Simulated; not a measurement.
# One atom moved over a plane in InSb

Theory: DFT PBE, scalar-relativistic, plane waves, PAW. Settings: plane waves to 420 eV, k-mesh 12×12×12 (Γ-centred), Gaussian smearing 0.15 eV. No spin polarisation. Energies are free energies at this smearing, counted from the undisturbed cell; pressure is positive in compression.

Zero of the scan (as given, not relaxed at this level; it stands at 3.1 GPa):

```
In Sb
1.0
     0.00000    3.23910    3.23910
     3.23910    0.00000    3.23910
     3.23910    3.23910    0.00000
In Sb
1 1
Direct
  0.00000 0.00000 0.00000
  0.75000 0.75000 0.75000
```

Atom 2 (Sb) is moved by p along (0.707, 0.707, 0.000) and q along (0.000, 0.000, 1.000) (Å), all else fixed. Points are written (p, q).

Energy above the undisturbed cell in eV/cell (a dash: not computed):

```
 p \ q  -0.450  -0.225  0.000  0.225  0.450
-0.450    0.74    0.54      ?   1.48   2.72
-0.225    0.69       ?   0.18      ?   1.16
 0.000    0.68    0.18   0.00   0.18   0.68
 0.225    0.69       ?   0.18      ?   1.16
 0.450    0.74    0.54      ?   1.48   2.72
```

Fill in the withheld energies.

(-0.450, 0.000): 0.76; (-0.225, -0.225): 0.26; (-0.225, 0.225): 0.49; (0.225, -0.225): 0.26; (0.225, 0.225): 0.49; (0.450, 0.000): 0.76.

Run times: 13 of the runs behind this (PBE single point; inputs of 2 atoms) needed 20 to 60 s of wall time each (median 45 s), on one thread of Intel Xeon at 2.5 GHz (Skylake/Cascade Lake) or Intel Xeon at 2.7 GHz. Launch command: `dft run input.yaml --threads 1 --pin off --max-ram 2560MiB --backend cpu --events-out ev --progress --plain --runs-dir out`. The hosts were shared, and the program was a development build.
